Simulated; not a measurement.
Crystal: LaTe.

```
La Te
1.0
     0.00000    3.21800    3.21800
     3.21800    0.00000    3.21800
     3.21800    3.21800    0.00000
La Te
1 1
Direct
  0.00000 0.00000 0.00000
  0.50000 0.50000 0.50000
```

```yaml
Program: an electronic-structure code
Task: single point
Functional: PBE
Potentials_or_basis: built-in PAW
Cutoff: "420 eV (not typed: the program's choice for these potentials)"
k_mesh: 7 × 7 × 7
Occupations: fermi-dirac, width 0.05 eV
Spin: no spin polarisation
```

On this cell: pressure 1.4 GPa; largest force zero by symmetry; band gap on the k mesh none (metal or under the smearing width).

The same run follows on a disturbed copy (atoms moved at random, drawn with an rms of 0.05 Å):

```
La Te
1.0
     0.00000    3.21800    3.21800
     3.21800    0.00000    3.21800
     3.21800    3.21800    0.00000
La Te
1 1
Direct
  0.99319 0.00874 0.00306
  0.48979 0.50318 0.50677
```

**Question.** What does the disturbed cell give?

**Answer.** The energy (extrapolated to zero smearing) moves by +1.2 meV/atom; pressure 1.4 GPa; largest force 0.168 eV/Å; band gap on the k mesh none (metal or under the smearing width).

Forces in eV/Å, atoms in the order of the input:
```
La  -0.034  0.006 -0.164
Te   0.034 -0.006  0.164
```

Run times: of two timed runs behind this (PBE single point; inputs of 2 atoms), the shorter took 1.3 s of wall time and the longer 14 s, on one thread of Intel Xeon at 2.3 GHz. Launch command: `dft run input.yaml --threads 1 --pin off --max-ram 3584MiB --backend cpu --events-out ev --progress --plain --runs-dir out`. The hosts were shared with other jobs. The program was a development build.
